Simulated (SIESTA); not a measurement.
**ThTe: relaxation of cell and atoms with PBE**

The system is ThTe.

```xyz
2
Lattice="3.8380 0.0000 0.0000 0.0000 3.8380 0.0000 0.0000 0.0000 3.8380" Properties=species:S:1:pos:R:3 pbc="T T T"
Th    1.9190    1.9190    1.9190
Te    0.0000    0.0000    0.0000
```

```json
{
 "Program": "SIESTA 5.4.2",
 "Task": "relaxation of cell and atoms",
 "Functional": "PBE",
 "Potentials or basis": "PseudoDojo 0.4 standard with unnamed-code NC actinides (PBE files)",
 "Basis": "DZP (energy shift 0.003 Ry; two zetas on semicore shells)",
 "Grid cutoff": "1200 Ry",
 "Energy shift": "0.003 Ry",
 "k mesh": "5 × 5 × 5",
 "Occupations": "fermi-dirac, width 0.05 eV",
 "Spin": "no spin polarisation",
 "optimiser": "Broyden",
 "force tolerance": "0.01 eV/Å",
 "stress tolerance (GPa)": "0.05"
}
```

```yaml
Relaxed_volume: 30.02 Å³/atom
Relaxed_cell: a = 3.916 Å, b = 3.916 Å, c = 3.916 Å, α = 90.00°, β = 90.00°, γ = 90.00°
Space_group_after_relaxing_to_0.05_Å: Pm-3m (No. 221)
Energy_gained_by_relaxing: 35.1 meV/atom
Ionic_steps: 9
Pressure_after_relaxing: 0.0 GPa
Band_gap_on_the_k_mesh: none (metal or under the smearing width)
```

Step by step:
```tsv
step	energy change (eV)	largest force (eV/Å)	pressure (GPa)	volume (Å³)
1	0.0000	0.0000	7.02	56.53
2	-0.0138	0.0000	5.93	56.88
3	-0.0627	0.0000	1.68	58.87
4	-0.0694	0.0000	0.73	59.71
5	-0.0699	0.0000	-0.46	60.23
6	-0.0701	0.0000	0.29	59.91
7	-0.0701	0.0000	-0.14	60.10
8	-0.0702	0.0000	0.06	60.01
9	-0.0702	0.0000	-0.03	60.05
```

Final structure:
```
Th Te
1.0
     3.91595    0.00000    0.00000
     0.00000    3.91595    0.00000
     0.00000    0.00000    3.91595
Th Te
1 1
Direct
  0.50000 0.50000 0.50000
  0.00000 0.00000 0.00000
```

Levels at points of the mesh, in eV from the Fermi level:
```tsv
k point	band 16	band 17	band 18	band 19	band 20	band 21	band 22	band 23
(0.00, 0.00, 0.00)	-2.20	-2.20	-2.06	-2.06	-2.06	0.24	3.25	3.25
```

It took 20 min on 1 thread of Arm Neoverse V2 (shared host), peak memory 1 GiB.

Caveat: short orbitals over semicore shells can move pressures by several GPa; the valence orbitals were made in a potential fitted to the semicore shell under them, which widens gaps by tenths of an eV or more; spin-orbit coupling is left out, which moves the levels of the heavy elements; the basis of atomic orbitals isn't converged, which shifts pressures, moduli and gaps. PBE usually gives volumes a little too large and moduli too small.
